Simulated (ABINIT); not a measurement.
**In2Pt (Damiaoite) in ABINIT: the effect of potentials**

Crystal: In2Pt (Damiaoite).

```
Pt In
1.0
     0.00000    3.18200    3.18200
     3.18200    0.00000    3.18200
     3.18200    3.18200    0.00000
Pt In
1 2
Cartesian
  0.0000 0.0000 0.0000
  4.7730 4.7730 4.7730
  1.5910 1.5910 1.5910
```

Alike in all runs:

| Quantity | Value |
| --- | --- |
| Program | ABINIT 10.8.3 (patched build) |
| Task | single point |
| Functional | PBE |
| k mesh | 7 × 7 × 7 |
| Occupations | fermi-dirac, width 0.05 eV |
| Spin | no spin polarisation |

| potentials | cutoff | pressure (GPa) |
| --- | --- | --- |
| PseudoDojo NC SR PBE v0.4.1 standard | 1143 eV | 5.7 |
| PseudoDojo NC SR PBE v0.4 stringent | 1143 eV | 5.6 |
| PseudoDojo NC SR PBE v0.5 standard | 1143 eV | 5.7 |
| PseudoDojo NC SR PBE v0.5 stringent | 1143 eV | 5.6 |
| SG15 NC PBE v1.2 | 952 eV | 6.0 |
| unnamed-code NC PBE | 1143 eV | 5.7 |
| SPMS NC PBE v1.0 | 599 eV | 5.9 |
| JTH PAW PBE v2.0 | 599 eV | 5.4 |
| JTH PAW PBE v2.0 sp | 599 eV | ? |

Task: What does the run with potentials JTH PAW PBE v2.0 sp give?

Result: Pressure 6.9 GPa.

Caveats: this set keeps more shells in the core, which shifts pressures and gaps (some runs); the atomic spheres overlap (some runs).

The runs don't all hold the same shells in valence.

Cost: 9 timed runs behind this (PBE single point; inputs of 3 atoms) needed 29 s to 2.9 min of wall time each (median 2.6 min), on one thread of Arm Neoverse V1. Launch command: `abinit run.abi > log 2>&1`. The hosts were shared, so the times are rough.
